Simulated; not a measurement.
# RbO: a short molecular-dynamics run

A trajectory of RbO, a database structure with 4 atoms that was not relaxed first: 40 steps of 2 fs at constant energy, with velocities drawn for 300 K.

The COD entry's cell or inner coordinates are ideal or old and differ from later refinements, so a difference from it is no clean test against experiment.

Method: DFT PBEsol, plane waves, PAW, scalar-relativistic, no spin polarisation.

## 1. The structure to begin with

The cell holds 4 atoms (O2Rb2): a = 5.105 Å, b = 5.105 Å, c = 5.105 Å, α = 131.22°, β = 91.88°, γ = 107.96°.

As a file:

```
CELL_PARAMETERS angstrom
-2.10822 3.55051 3.00250
2.10822 -3.55051 3.00250
2.10822 3.55051 -3.00250
ATOMIC_POSITIONS crystal
Rb 0.25000 0.00000 0.25000
Rb 0.75000 0.00000 0.75000
O 0.37500 0.37500 0.00000
O 0.62500 0.62500 0.00000
```

## 2. Molecular dynamics

Contents of input.yaml:

```yaml
crystal:
  lattice:
    - [-2.10822249, 3.55050562, 3.00249825]
    - [2.10822249, -3.55050562, 3.00249825]
    - [2.10822249, 3.55050562, -3.00249825]
  atoms:
    - { symbol: Rb, position: [0.25, 0.0, 0.25] }
    - { symbol: Rb, position: [0.75, 0.0, 0.75] }
    - { symbol: O, position: [0.375, 0.375, 0.0] }
    - { symbol: O, position: [0.625, 0.625, 0.0] }
kpoints:
  mp_grid: { grid: [3, 4, 4] }
magnetization:
  spin_polarized: false
scf:
  occupations: { method: fermi_dirac, width: 0.05 }
hamiltonian:
  pseudopotentials: { kind: paw }
  xc: pbesol
basis:
  ecutwfc: 420
md:
  timestep: 2.0
  n_steps: 40
  ensemble: nve
  temperature: 300.0
  initial_velocities: maxwell_boltzmann
  seed: 284127
```

Run with:

```bash
$ dft run input.yaml --threads 2 --pin off --max-ram 2560MiB --backend cpu --events-out ev --progress --plain --runs-dir out
```

Log, cut to the lines that bear on the results:

```text
Warning: md: disabling space-group detection — thermal motion breaks the input geometry's symmetry, so no spatial operation reduces the k-mesh or symmetrises the density; time reversal is kept, so that k and −k are solved as one point where they differ and the mesh holds both, and exact [...]
Warning: RAYON_NUM_THREADS=2 ignored (pool sized by the plan → 2); use --threads N
[...]
Pseudopotentials: kind: paw
Pseudopotential: Rb, paw, valence charge 9, recommended cutoff 420 eV (normal), Rb.paw
Pseudopotential: O, paw, valence charge 6, recommended cutoff 420 eV (normal), O.paw
Functional definition: PBEsol
[...]
Crystal: 4 atoms, lattice volume = 89.898 Å³
Basis set: ecut = 420 eV, 1771 PW (Γ), exchange–correlation on 72×72×72 points (8 copies of the dense FFT grid, shifted against one another)
Bands: 19, of which v1, the nominal top of the filled ones, is band 15 counted from 1 (14 counted from 0)
Symmetry: 1 space group operations
k-points: 26 of 48 (time reversal used)
[...]
SCF iter   1: F=—  HF=-7554.758501 eV  |F-HF|=—  |Δ(HF+E_count)|=         —  Δρ=8.71e-3  dr2=5.60e-2  ethr=1.77e-3  ⟨swp⟩=6.3  Hψ=2900  notcnv=0
[...]
md step     0: t =     0.00 fs  T =   300.0 K  F+E_penalty+E_count = -7554.74816289 eV  E_kin = 0.116334 eV  conserved = -7554.63182889 eV  (9 SCF iters)
[...]
md step    10: t =    20.00 fs  T =   213.0 K  F+E_penalty+E_count = -7554.71442130 eV  E_kin = 0.082601 eV  conserved = -7554.63182074 eV  (8 SCF iters)
[...]
md step    20: t =    40.00 fs  T =    77.7 K  F+E_penalty+E_count = -7554.66185949 eV  E_kin = 0.030113 eV  conserved = -7554.63174638 eV  (7 SCF iters)
[...]
md step    30: t =    60.00 fs  T =   119.8 K  F+E_penalty+E_count = -7554.67825309 eV  E_kin = 0.046464 eV  conserved = -7554.63178902 eV  (7 SCF iters)
[...]
md step    39: t =    78.00 fs  T =   212.5 K  F+E_penalty+E_count = -7554.71423626 eV  E_kin = 0.082396 eV  conserved = -7554.63183987 eV  (3 SCF iters)
[...]
md step    40: t =    80.00 fs  T =   216.8 K  F+E_penalty+E_count = -7554.71589666 eV  E_kin = 0.084062 eV  conserved = -7554.63183468 eV  (8 SCF iters)
SCF converged after 8 iterations
Free energy (F): -7554.715897 eV
[...]
E sigma→0 (E₀):  -7554.715897 eV
Fermi energy:    6.632342 eV
[...]
--- Forces (eV/Å), atoms counted from 1 ---
  atom   1  Rb    -0.13939231     0.19019554    -0.30387254
  atom   2  Rb     0.14927282    -0.00458293     0.27849438
  atom   3  O     -0.13691613    -0.06026988     0.12362503
  atom   4  O      0.12704734    -0.12532569    -0.09826376
[...]
--- MD trajectory: 40 steps, t = 0.0 → 80.0 fs ---
  final state: T = 216.8 K   F+E_penalty+E_count = -7554.71589666 eV   E_kin = 0.084062 eV
  conserved energy: peak-to-peak 1.257e-4 eV (3.142e-5 eV/atom) over 80.0 fs
```

It took 97 s on 2 threads of an Arm CPU, shared host; peak memory 0.53 GiB.

## 3. The trajectory

One step in 3; energies are changes from step 0; msd is the mean square displacement from the start, the centre of mass held:

| time (fs) | T (K) | potential energy change (meV/atom) | total energy change (meV/atom) | msd O (Å²) | msd Rb (Å²) |
| --- | --- | --- | --- | --- | --- |
| 0.0 | 300 | 0.0 | 0.00 | 0.000 | 0.000 |
| 6.0 | 286 | 1.4 | 0.01 | 0.001 | 0.000 |
| 12.0 | 263 | 3.6 | 0.00 | 0.005 | 0.001 |
| 18.0 | 228 | 7.0 | 0.00 | 0.011 | 0.002 |
| 24.0 | 179 | 11.7 | 0.01 | 0.017 | 0.003 |
| 30.0 | 131 | 16.4 | 0.02 | 0.024 | 0.005 |
| 36.0 | 95 | 19.8 | 0.02 | 0.029 | 0.006 |
| 42.0 | 71 | 22.2 | 0.02 | 0.031 | 0.008 |
| 48.0 | 67 | 22.6 | 0.03 | 0.031 | 0.009 |
| 54.0 | 88 | 20.6 | 0.02 | 0.028 | 0.011 |
| 60.0 | 120 | 17.5 | 0.01 | 0.023 | 0.012 |
| 66.0 | 153 | 14.2 | 0.01 | 0.018 | 0.013 |
| 72.0 | 187 | 10.9 | 0.00 | 0.012 | 0.014 |
| 78.0 | 212 | 8.5 | 0.00 | 0.008 | 0.015 |
| 80.0 | 217 | 8.1 | 0.00 | 0.007 | 0.015 |

time (fs), T (K) and a bar:
```
      0.0        300 ##############################
      4.0        292 #############################
      6.0        286 ############################
     10.0        271 ##########################
     14.0        253 ########################
     18.0        228 #####################
     20.0        213 ###################
     24.0        179 ###############
     28.0        146 ##########
     32.0        118 #######
     34.0        106 #####
     38.0         86 ###
     42.0         71 #
     46.0         65 
     48.0         67 
     52.0         79 ##
     56.0         98 ####
     60.0        120 #######
     62.0        131 ########
     66.0        153 ###########
     70.0        176 ##############
     74.0        198 #################
     76.0        206 ##################
     80.0        217 ###################
```

## 4. Snapshots as a file

Positions (Å) and forces (eV/Å):

```xyz
4
Lattice="-2.108 3.551 3.002 2.108 -3.551 3.002 2.108 3.551 -3.002" Properties=species:S:1:pos:R:3:forces:R:3 pbc="T T T" time_fs=10.0 T=271 dE=0.0111
Rb    0.009    1.764    0.021    0.004    0.338   -0.098
Rb   -0.017    5.320   -0.013    0.072   -0.193    0.017
O     0.003    0.021    2.229    0.023   -0.036    0.294
O     0.038    0.067    3.735   -0.100   -0.109   -0.213
4
Lattice="-2.108 3.551 3.002 2.108 -3.551 3.002 2.108 3.551 -3.002" Properties=species:S:1:pos:R:3:forces:R:3 pbc="T T T" time_fs=20.0 T=213 dE=0.0337
Rb    0.019    1.757    0.041    0.001    0.386   -0.199
Rb   -0.033    5.312   -0.027    0.171   -0.092    0.027
O     0.008    0.040    2.221    0.023   -0.085   -0.008
O     0.070    0.128    3.708   -0.196   -0.210    0.180
4
Lattice="-2.108 3.551 3.002 2.108 -3.551 3.002 2.108 3.551 -3.002" Properties=species:S:1:pos:R:3:forces:R:3 pbc="T T T" time_fs=30.0 T=131 dE=0.0655
Rb    0.028    1.754    0.059   -0.007    0.419   -0.290
Rb   -0.047    5.304   -0.040    0.278    0.013    0.036
O     0.014    0.054    2.213    0.011   -0.130   -0.132
O     0.090    0.176    3.689   -0.282   -0.302    0.386
4
Lattice="-2.108 3.551 3.002 2.108 -3.551 3.002 2.108 3.551 -3.002" Properties=species:S:1:pos:R:3:forces:R:3 pbc="T T T" time_fs=40.0 T=78 dE=0.0863
Rb    0.037    1.756    0.073   -0.019    0.441   -0.357
Rb   -0.059    5.295   -0.052    0.352    0.085    0.051
O     0.021    0.061    2.201    0.006   -0.127    0.235
O     0.093    0.206    3.692   -0.338   -0.398    0.071
4
Lattice="-2.108 3.551 3.002 2.108 -3.551 3.002 2.108 3.551 -3.002" Properties=species:S:1:pos:R:3:forces:R:3 pbc="T T T" time_fs=50.0 T=72 dE=0.0887
Rb    0.046    1.763    0.084   -0.032    0.431   -0.389
Rb   -0.066    5.287   -0.064    0.360    0.109    0.092
O     0.028    0.060    2.201   -0.029   -0.126    0.365
O     0.076    0.212    3.699   -0.299   -0.414   -0.068
4
Lattice="-2.108 3.551 3.002 2.108 -3.551 3.002 2.108 3.551 -3.002" Properties=species:S:1:pos:R:3:forces:R:3 pbc="T T T" time_fs=60.0 T=120 dE=0.0699
Rb    0.055    1.774    0.090   -0.052    0.379   -0.382
Rb   -0.069    5.281   -0.075    0.309    0.091    0.156
O     0.033    0.051    2.221   -0.081   -0.146    0.018
O     0.042    0.194    3.705   -0.176   -0.324    0.208
4
Lattice="-2.108 3.551 3.002 2.108 -3.551 3.002 2.108 3.551 -3.002" Properties=species:S:1:pos:R:3:forces:R:3 pbc="T T T" time_fs=70.0 T=176 dE=0.0480
Rb    0.063    1.790    0.092   -0.084    0.298   -0.349
Rb   -0.069    5.275   -0.084    0.228    0.048    0.222
O     0.033    0.033    2.242   -0.113   -0.128   -0.160
O    -0.003    0.157    3.723   -0.030   -0.218    0.287
4
Lattice="-2.108 3.551 3.002 2.108 -3.551 3.002 2.108 3.551 -3.002" Properties=species:S:1:pos:R:3:forces:R:3 pbc="T T T" time_fs=80.0 T=217 dE=0.0323
Rb    0.070    1.809    0.090   -0.139    0.190   -0.304
Rb   -0.066    5.270   -0.091    0.149   -0.005    0.278
O     0.027    0.008    2.257   -0.137   -0.060    0.124
O    -0.050    0.106    3.755    0.127   -0.125   -0.098
```

## 5. Outcome

```
                             quantity                         value
                               length              40 steps of 2 fs
     temperature, first and last step                 300 and 217 K
             temperature, second half  mean 129 K, from 65 to 217 K
        potential energy, second half   +17 meV/atom from the start
   largest change of the total energy                 0.03 meV/atom
mean square displacement, second half          O 0.022, Rb 0.011 Å²
```

In words: The temperature starts at 300 K and averages 129 K in the second half, where it ranges from 65 to 217 K. The total energy strays from its start by at most 0.03 meV/atom, 0.2 % of the mean kinetic energy, so a step of 2 fs is short enough over this time. The farthest move is 0.24 Å, against a mean nearest distance of 2.2 Å at the start: no atom has changed site so far. Averages from a run of 80 fs with 4 atoms are rough. The k-mesh is coarse for this cell.
